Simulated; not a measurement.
# NiH2O2 (P-3m1): which magnetic order lies lowest, part 3 of 4

Which of a few magnetic orders of NiH2O2 (P-3m1) is lowest at one geometry?

DFT PBE, scalar-relativistic, plane waves, PAW. Earlier steps stand in the parts before. The runs add the D3(BJ) dispersion term to the functional named.

## (4) Antiferromagnetic, propagation vector (0, 1/2, 1/2)

Input file input.yaml:

```yaml
crystal:
  lattice:
    - [-1.5764653284, 2.7305180451, 4.4479939613]
    - [1.5764653284, -2.7305180451, 4.4479939613]
    - [1.5764653284, 2.7305180451, -4.4479939613]
  atoms:
    - { symbol: Ni, position: [0.0, 0.0, 0.0], spin: 2.0 }
    - { symbol: H, position: [0.5548022078, 0.2214688745, 0.3333333333] }
    - { symbol: H, position: [0.4451977922, 0.7785311255, 0.6666666667] }
    - { symbol: O, position: [0.4453796808, 0.1120463475, 0.3333333333] }
    - { symbol: O, position: [0.5546203192, 0.8879536525, 0.6666666667] }
    - { symbol: Ni, position: [0.5, 0.5, 0.0], spin: -2.0 }
    - { symbol: H, position: [1.0548022078, 0.7214688745, 0.3333333333] }
    - { symbol: H, position: [0.9451977922, 1.2785311255, 0.6666666667] }
    - { symbol: O, position: [0.9453796808, 0.6120463475, 0.3333333333] }
    - { symbol: O, position: [1.0546203192, 1.3879536525, 0.6666666667] }
basis:
  ecutwfc: 420
  ecutrho_ratio: 4
kpoints:
  mp_grid: { grid: [8, 8, 8] }
hamiltonian:
  xc: pbe
  dispersion: d3bj
scf:
  occupations: { method: gaussian, width: 0.05 }
  lower_state_search: "off"
output:
  forces: true
  stress: true
  eigenvalues: true
  populations: true
magnetization:
  spin_polarized: true
```

Run with:

```console
$ dft run input.yaml --threads 2 --pin off --max-ram 5120MiB --backend cpu --events-out ev --progress --plain --runs-dir out
```

Output:

```text
Warning: RAYON_NUM_THREADS=2 ignored (pool sized by the plan → 2); use --threads N
Engine: dft, aarch64-unknown-linux-gnu
Pseudopotentials: kind: paw
Pseudopotential: Ni, paw, valence charge 18, recommended cutoff 420 eV (normal), Ni.paw
Pseudopotential: H, paw, valence charge 1, recommended cutoff 420 eV (normal), H.paw
Pseudopotential: O, paw, valence charge 6, recommended cutoff 420 eV (normal), O.paw
Functional definition: PBE
  parameter kappa = 0.804
  parameter beta = 0.06672455060314922
  exchange = pbe_x(kappa = kappa, mu = beta*pi^2/3)
  correlation = pbe_c(beta = beta)
Crystal: 10 atoms, lattice volume = 76.587 Å³
Basis set: ecut = 420 eV, 1503 PW (Γ), exchange–correlation on 80×80×80 points (8 copies of the dense FFT grid, shifted against one another)
Bands: 44, of which v1, the nominal top of the filled ones, is band 32 counted from 1 (31 counted from 0)
Symmetry: 4 space group operations
Space group: C2/m (ITA 12), of the structure as read, at distance tolerance 4.2e-5 Å
Magnetic group: BNS 12.63 (UNI 70), of the structure as read, at distance tolerance 4.2e-5 Å
k-points: 150 of 512
Non-local potential: Ni, projectors of the file, l = 0: 3, l = 1: 2, l = 2: 3, l = 3: 1
Non-local potential: H, projectors of the file, l = 0: 2, l = 1: 1
Non-local potential: O, projectors of the file, l = 0: 2, l = 1: 2, l = 2: 1
PAW form: soft (Blöchl's): semilocal exchange-correlation on the pseudo side does not see the compensation charge
PAW one-centre angular grid: Ni, 590 points (default); XC on 64 Gauss nodes
PAW one-centre angular grid: H, 110 points (default); XC on 64 Gauss nodes
PAW one-centre angular grid: O, 110 points (default); XC on 64 Gauss nodes
Initial density: superposition of atomic densities (chi_scale 0.1, normalization cell, long waves kept (reshape's long-wave potential 0.12 eV rms))
Starting moments: Σ|m| = 4 μB on 2 of 10 sites
Starting magnetic order: antiferromagnet; a translation exchanges its spin sublattices: spin-degenerate at every k-point
Initial wavefunctions: pseudopotential atomic-orbital guess
Functional: x = pbe(κ = 0.804, μ = 0.2195149727645171), c = pbe(β = 0.06672455060314922)
SCF iter   1: F=—  HF=-14030.543699 eV  |F-HF|=—  |Δ(HF+E_count)|=         —  Δρ=2.59e-1 (↑2.59e-1 ↓2.59e-1)  dr2=1.19e2  dr2_m=1.37e1  M=0.000 μB ∫|m|=0.435 μB  β_m=0.30  ethr=3.10e-3  ⟨swp⟩=5.4  Hψ=23795  notcnv=0  defer=26
preconditioner: auto → Kerker (q_TF=auto, 2.648 Å⁻¹)  [metal: Δε(μ)=0.012 eV  Ē_g=16.163 eV  σ=0.050 eV  W_gap=0.13  n_scr=20 (ndim 8)  ℏωp=29.4 eV  f_vac=0.001  D(μ)=4.67/eV (n_scr^D=46)]
spin=Collinear: Kerker preconditioning applied to the charge; magnetization (m = ρ↑ − ρ↓) channel mixes plain (no charge-response kernel on spin).
SCF iter   2: F=—  HF=-14013.979106 eV  |F-HF|=—  |Δ(HF+E_count)|=    1.66e1  Δρ=6.50e-2 (↑6.50e-2 ↓6.50e-2)  dr2=6.52e0  dr2_m=9.89e-1  M=0.000 μB ∫|m|=3.504 μB  β_m=0.30  ethr=3.10e-3  ⟨swp⟩=4.0  Hψ=16831  notcnv=0  defer=730
preconditioner: auto → Resta (q_TF=auto, 2.648 Å⁻¹)  ε∞=5.0  [insulator: Δε(μ)=0.334 eV  Ē_g=14.760 eV  σ=0.050 eV  W_gap=1.00  n_scr=20 (ndim 8)  ℏωp=29.4 eV  f_vac=0.000  D(μ)=0.00/eV (n_scr^D=0)  ε∞_Penn≈5.0]
spin=Collinear: Resta preconditioning applied to the charge; magnetization (m = ρ↑ − ρ↓) channel mixes plain (no charge-response kernel on spin).
SCF iter   3: F=—  HF=-14012.617259 eV  |F-HF|=—  |Δ(HF+E_count)|=    1.36e0  Δρ=4.65e-2 (↑4.65e-2 ↓4.65e-2)  dr2=3.65e0  dr2_m=7.82e-1  M=0.000 μB ∫|m|=3.442 μB  β_m=0.30  ethr=3.10e-3  ⟨swp⟩=3.1  Hψ=12299  notcnv=0  defer=829
Mixer restart at iter 3: flushing history
spin-set hold released at iteration 3 (the charge has settled, or the pull on large starting moments outlasts its swing): the magnetisation degrees of freedom join the quasi-Newton model from the next iteration; the mixer history was flushed
SCF iter   4: F=—  HF=-14012.236689 eV  |F-HF|=—  |Δ(HF+E_count)|=   3.81e-1  Δρ=3.18e-2 (↑3.18e-2 ↓3.18e-2)  dr2=1.75e0  dr2_m=2.98e-1  M=0.000 μB ∫|m|=3.541 μB  β_m=0.59  ethr=3.10e-3  ⟨swp⟩=2.2  Hψ=8007  notcnv=0  defer=838
SCF iter   5: F=—  HF=-14012.259474 eV  |F-HF|=—  |Δ(HF+E_count)|=   2.28e-2  Δρ=6.93e-3 (↑6.93e-3 ↓6.93e-3)  dr2=1.08e-1  dr2_m=6.43e-3  M=0.000 μB ∫|m|=3.682 μB  β_m=0.70  ethr=2.73e-3  ⟨swp⟩=2.4  Hψ=10482  notcnv=0  defer=876
SCF iter   6: F=—  HF=-14012.346404 eV  |F-HF|=—  |Δ(HF+E_count)|=   8.69e-2  Δρ=1.38e-2 (↑1.38e-2 ↓1.38e-2)  dr2=3.01e-1  dr2_m=1.94e-2  M=0.000 μB ∫|m|=3.765 μB  β_m=0.70  ethr=1.69e-4  ⟨swp⟩=3.0  Hψ=12998  notcnv=0  defer=872
SCF iter   7: F=—  HF=-14012.297014 eV  |F-HF|=—  |Δ(HF+E_count)|=   4.94e-2  Δρ=1.29e-3 (↑1.29e-3 ↓1.29e-3)  dr2=3.26e-3  dr2_m=2.76e-5  M=0.000 μB ∫|m|=3.729 μB  β_m=0.69  ethr=1.69e-4  ⟨swp⟩=2.7  Hψ=12451  notcnv=0  defer=870
SCF iter   8: F=—  HF=-14012.298936 eV  |F-HF|=—  |Δ(HF+E_count)|=   1.92e-3  Δρ=7.13e-4 (↑7.13e-4 ↓7.13e-4)  dr2=1.36e-3  dr2_m=4.41e-6  M=0.000 μB ∫|m|=3.729 μB  β_m=0.85  ethr=5.10e-6  ⟨swp⟩=2.1  Hψ=10116  notcnv=0  defer=868
SCF iter   9: F=—  HF=-14012.299946 eV  |F-HF|=—  |Δ(HF+E_count)|=   1.01e-3  Δρ=3.55e-4 (↑3.55e-4 ↓3.55e-4)  dr2=2.24e-4  dr2_m=2.41e-5  M=0.000 μB ∫|m|=3.730 μB  β_m=0.83  ethr=2.12e-6  ⟨swp⟩=2.0  Hψ=9358  notcnv=0  defer=868
SCF iter  10: F=—  HF=-14012.299996 eV  |F-HF|=—  |Δ(HF+E_count)|=   4.94e-5  Δρ=5.54e-5 (↑5.54e-5 ↓5.54e-5)  dr2=5.87e-6  dr2_m=3.18e-7  M=0.000 μB ∫|m|=3.731 μB  β_m=0.91  ethr=3.50e-7  ⟨swp⟩=2.0  Hψ=8696  notcnv=0  defer=868
SCF iter  11: F=—  HF=-14012.300151 eV  |F-HF|=—  |Δ(HF+E_count)|=   1.55e-4  Δρ=1.66e-5 (↑1.66e-5 ↓1.66e-5)  dr2=6.14e-7  dr2_m=6.51e-8  M=0.000 μB ∫|m|=3.731 μB  β_m=0.96  ethr=9.17e-9  ⟨swp⟩=2.3  Hψ=9399  notcnv=0  defer=868
iter 12 met the thresholds in force, and the SCF goes on: an eigenvalue changes by 0.13 meV, over its tolerance of 0.06 meV (output.eigenvalues, Limitations)
SCF iter  12: F=-14012.300152 eV  HF=-14012.300152 eV  |F-HF|=5.55e-8  |Δ(HF+E_count)|=   1.18e-6  Δρ=3.96e-6 (↑3.96e-6 ↓3.96e-6)  dr2=4.21e-8  dr2_m=1.32e-9  M=0.000 μB ∫|m|=3.731 μB  β_m=0.98  ethr=1.56e-10  ⟨swp⟩=11.9  Hψ=36110  notcnv=0
SCF iter  13: F=-14012.300152 eV  HF=-14012.300152 eV  |F-HF|=1.83e-9  |Δ(HF+E_count)|=   6.66e-8  Δρ=8.60e-7 (↑8.60e-7 ↓8.60e-7)  dr2=1.16e-9  dr2_m=1.41e-10  M=0.000 μB ∫|m|=3.731 μB  ethr=6.57e-11  ⟨swp⟩=3.0  Hψ=23138  notcnv=0
WARN: dispersion: an atom stands within reach of a switch of its C6 between two reference coordination numbers of its element: through that C6 alone, e_disp changes by 0.025 eV or more while the distances to its neighbours run over a stretch of 0.05 Å that contains this geometry (sites counted from 0 in the run's list of atoms or, in a supercell that it derives, in that cell's: here a list of 10) — site 0 (Ni): coordination number 4.420 (about 3.79 to 5.05 with every neighbour 0.05 Å farther or nearer), switch near 4.043 between the references 6.292 (weight 0.98) and 1.794 (weight 0.00), e_disp changing by some 0.07 eV; site 5 (Ni): coordination number 4.420 (about 3.79 to 5.05 with every neighbour 0.05 Å farther or nearer), switch near 4.043 between the references 6.292 (weight 0.98) and 1.794 (weight 0.00), e_disp changing by some 0.07 eV; some 0.15 eV in sum. This is how the published method behaves, and the energy and the forces stay consistent. Where you compare this geometry's total energy with another's, compare their components.e_disp too, and, where the geometries are yours to choose, keep both on one side of the switch, which a site's coordination number tells: a relaxation that ends in reach of it can search the other side under relax.adjacent_minimum: search, except where no move that the cell, the constraints and the symmetry allow carries the atom there
SCF 1 converged in 13 iterations: F = -14012.300152 eV  dr2 = 1.16e-9
SCF converged after 13 iterations
an eigenvalue changed by more than its tolerance at an iteration that met the thresholds in force, so the SCF went on 1 time: the last check found none over its tolerance
Magnetization: 0.0000 μB (32.0000 up, 32.0000 down)
Absolute magnetization: 3.7382 μB (∫|ρ↑−ρ↓|, with the PAW one-centre terms)
Spin contamination: 1.9553 ħ² per cell (⟨S²⟩ above its minimum at these occupations)
Per-site moments (μB) at R_I (Å): [(1.5747324726278682, 0.8560934036566639), (-0.0003820723880998663, 0.4015363599441037), (-0.000382072388099871, 0.40153635994410347), (-0.026176076174459825, 0.4015363599441037), (-0.026176076174459807, 0.40153635994410347), (-1.574732472627869, 0.8560934036566636), (0.00038207238809988096, 0.40153635994410347), (0.00038207238809988096, 0.401536359944104), (0.02617607617445978, 0.40153635994410347), (0.026176076174459873, 0.401536359944104)]
Free energy (F): -14012.300152 eV
Harris-Foulkes:  -14012.300152 eV  (|F-HF|=1.83e-9)
Internal energy: -14012.300152 eV  (E = F + TS)
E sigma→0 (E₀):  -14012.300152 eV
Fermi energy:    8.356584 eV
--- Per-component energies (eV) ---
  E_band       = -985.526524
  E_kinetic    = 1309.006224
  E_local      = -11337.486546  (includes V_loc(G=0)·N_el)
  E_nonlocal   = 1485.726534
  E_hartree    = 4698.004119
  E_xc         = -493.881369
  E_vxc        = -632.650407  (∫ρ·V_xc dr)
  E_paw        = -3901.597174  (= ΣΔE_a)
  E_vpaw       = -1206.136848  (= ΣTr[D̂ρ^β])
  E_aug_tail   = 0.006079  (compensation charges beyond the density's cutoff)
  E_ewald      = -5770.818632
  E_disp       = -1.259388  (pairwise vdW)
  E_smearing   = -0.000000  (= −TS)
  E_closure    = 0.000000  (closes the sum)
  Σ components = -14012.300152   (vs F -14012.300152, Δ=0.00e0)
--- Forces (eV/Å), atoms counted from 1 ---
  atom   1  Ni     0.00000000     0.00000000    -0.00000000
  atom   2  H      0.00000000     0.01259769     0.02619263
  atom   3  H      0.00000000    -0.01259769    -0.02619263
  atom   4  O      0.00000000    -0.04705953    -0.07287077
  atom   5  O      0.00000000     0.04705953     0.07287077
  atom   6  Ni     0.00000000     0.00000000     0.00000000
  atom   7  H      0.00000000     0.01259769     0.02619263
  atom   8  H      0.00000000    -0.01259769    -0.02619263
  atom   9  O      0.00000000    -0.04705953    -0.07287077
  atom  10  O      0.00000000     0.04705953     0.07287077
  max |Σ_I F_I| component: 2.78e-17 eV/Å
--- Stress (GPa, compression-positive) ---
        0.013675       0.000000       0.000000
        0.000000       0.579746      -0.138478
        0.000000      -0.138477      -0.094646
  P = ⅓ Tr σ = 0.1663 GPa (1.663 kbar)
--- Band table (eV; the first three rows and the last of 300) ---
  k-point 0 ↑: bands = ["-96.3782", "-94.3198", "-56.8022", "-56.7890", "-56.6789", "-54.7556", "-54.7548", "-54.7424", "-13.1203", "-12.0995", "-11.9249", "-11.5608", "-1.7622", "-0.4826", "-0.1537", "2.3243", "2.5699", "2.6483", "3.0852", "3.6006", "3.6091", "4.2230", "5.2693", "5.2890", "5.8564", "6.1154", "6.1367", "6.7021", "6.7070", "6.9594", "7.3010", "7.6597", "9.3914", "9.5748", "9.8625", "13.6690", "14.3405", "14.5547", "17.2376", "17.6908", "18.3047", "19.3127", "21.6768", "22.2626"]
  k-point 1 ↑: bands = ["-96.3781", "-94.3198", "-56.8032", "-56.7889", "-56.6788", "-54.7567", "-54.7547", "-54.7423", "-13.0195", "-12.0869", "-11.9404", "-11.5735", "-1.5942", "-0.3882", "-0.1507", "1.9932", "2.6786", "2.7934", "3.1167", "3.4887", "3.6462", "3.8834", "4.5039", "4.9853", "6.0182", "6.1312", "6.2418", "6.7101", "6.7892", "6.9948", "7.3137", "7.5418", "9.3762", "9.4876", "10.5831", "14.2744", "14.3509", "15.0769", "17.2213", "17.5091", "18.1211", "19.1395", "20.5681", "21.1573"]
  k-point 2 ↑: bands = ["-96.3780", "-94.3197", "-56.8057", "-56.7887", "-56.6786", "-54.7595", "-54.7544", "-54.7420", "-12.7513", "-12.0724", "-11.9577", "-11.6219", "-1.1313", "-0.2656", "-0.1696", "1.4852", "2.8383", "2.9392", "2.9863", "3.0709", "3.5576", "3.6250", "3.6931", "4.5178", "6.0365", "6.1648", "6.2832", "6.6358", "6.9984", "7.0488", "7.2592", "7.3286", "9.3190", "9.4375", "12.0291", "14.4465", "15.4497", "15.7516", "16.8981", "17.2456", "17.5332", "18.8931", "19.2191", "20.6343"]
  k-point 149 ↓: bands = ["-96.3782", "-94.3198", "-56.8022", "-56.7890", "-56.6789", "-54.7556", "-54.7548", "-54.7425", "-12.4963", "-12.3480", "-12.1987", "-11.8367", "-0.4753", "-0.0155", "0.5454", "0.6279", "1.5831", "2.7639", "3.0488", "3.2545", "3.8229", "3.8680", "5.0608", "5.0785", "5.7803", "6.1067", "6.1129", "6.7209", "6.7689", "6.8963", "7.2946", "7.8125", "9.4831", "9.7367", "11.9462", "13.7878", "14.1020", "15.6992", "16.0289", "17.8696", "18.8126", "18.9754", "19.8346", "21.2542"]
--- Löwdin populations: 10 sites ---
  site symbol       q [e]    m [muB]
     0     Ni     16.8727     1.5448
     1      H      0.6426    -0.0027
     2      H      0.6426    -0.0027
     3      O      6.8245    -0.0750
     4      O      6.8245    -0.0750
     5     Ni     16.8727    -1.5448
     6      H      0.6426     0.0027
     7      H      0.6426     0.0027
     8      O      6.8245     0.0750
     9      O      6.8245     0.0750
  spilling = 0.006033 (of n_electrons = 64.000000)
```

Run time: 41 s. Hardware: 2 threads of Arm Neoverse V1, shared host; peak memory 0.8 GiB.

In short: volume 7.659 Å³/atom, pressure 0.17 GPa, gap on the mesh 1.09 eV, moments in the atoms' spheres Ni 1.57, -1.57 μB.

In this order, neighbours among magnetic atoms: 2 of 6 parallel, 0 of 2 parallel (shell by shell, nearest first).

## (5) No spin polarisation

Input file input.yaml:

```yaml
crystal:
  lattice:
    - [3.1529306567, 0.0, 0.0]
    - [-1.5764653284, 2.7305180451, 0.0]
    - [0.0, 0.0, 4.4479939613]
  atoms:
    - { symbol: Ni, position: [0.0, 0.0, 0.0] }
    - { symbol: H, position: [0.3333333333, 0.6666666667, 0.442937749] }
    - { symbol: H, position: [0.6666666667, 0.3333333333, 0.557062251] }
    - { symbol: O, position: [0.3333333333, 0.6666666667, 0.224092695] }
    - { symbol: O, position: [0.6666666667, 0.3333333333, 0.775907305] }
basis:
  ecutwfc: 420
  ecutrho_ratio: 4
kpoints:
  mp_grid: { grid: [10, 10, 6] }
hamiltonian:
  xc: pbe
  dispersion: d3bj
scf:
  occupations: { method: gaussian, width: 0.05 }
output:
  forces: true
  stress: true
  eigenvalues: true
```

Run with:

```console
$ dft run input.yaml --threads 2 --pin off --max-ram 5120MiB --backend cpu --events-out ev --progress --plain --runs-dir out
```

Output, cut to the lines that bear on the results:

```text
Warning: RAYON_NUM_THREADS=2 ignored (pool sized by the plan → 2); use --threads N
[...]
[... 5 set-up lines as earlier in the session ...]
[...]
Crystal: 5 atoms, lattice volume = 38.293 Å³
Basis set: ecut = 420 eV, 747 PW (Γ), exchange–correlation on 48×48×60 points (8 copies of the dense FFT grid, shifted against one another)
[...]
WARN: dispersion: an atom stands within reach of a switch of its C6 between two reference coordination numbers of its element: through that C6 alone, e_disp changes by 0.025 eV or more while the distances to its neighbours run over a stretch of 0.05 Å that contains this geometry (sites [...]
  atom   3  H     -0.00000000    -0.00000000    -0.31499641
  atom   4  O     -0.00000000     0.00000000    -0.81431095
  atom   5  O      0.00000000    -0.00000000     0.81431095
[...]
--- Stress (GPa, compression-positive) ---
        0.284080       0.000000       0.000000
        0.000000       0.284080       0.000000
       -0.000000       0.000000      -1.158856
  P = ⅓ Tr σ = -0.1969 GPa (-1.969 kbar)
--- Band table (eV; the first three rows and the last of 72) ---
  k-point 0: bands = ["-94.7558", "-55.1863", "-55.1863", "-55.1360", "-13.3488", "-11.8319", "-1.8674", "2.1319", "3.0334", "3.0334", "5.0319", "5.0319", "6.9105", "6.9105", "7.0695", "8.7421", "8.7421", "9.7685", "13.6441", "18.2139", "22.3206"]
[...]
```

Run time: 1.8 s. Hardware: 2 threads of Arm Neoverse V1, shared host; peak memory 0.34 GiB.

This gives: volume 7.659 Å³/atom, pressure -0.20 GPa, no gap.

## (6) Comparison

Orders of one name are numbered as they were run above.

```
                                              order  above the lowest (meV/atom)  largest moment (μB)  pressure (GPa)  gap on the mesh (eV)  order kept
                                      ferromagnetic                          1.4                 1.60             0.0                  1.16         yes
  antiferromagnetic, propagation vector (0, 0, 1/2)                          0.4                 1.59            -0.1                  1.45         yes
  antiferromagnetic, propagation vector (0, 1/2, 0)                          0.0                 1.57             0.1                  1.19         yes
antiferromagnetic, propagation vector (0, 1/2, 1/2)                          0.4                 1.57             0.2                  1.09         yes
                               no spin polarisation                        159.7                 0.00            -0.2                  0.00         yes
```

The first row is the run of the earlier session that started with parallel moments (-1401.2290 eV/atom).

The work goes on in this order: antiferromagnetic, propagation vector (0, 1/2, 0), the lowest.

(Part 3 of 4 ends here.)
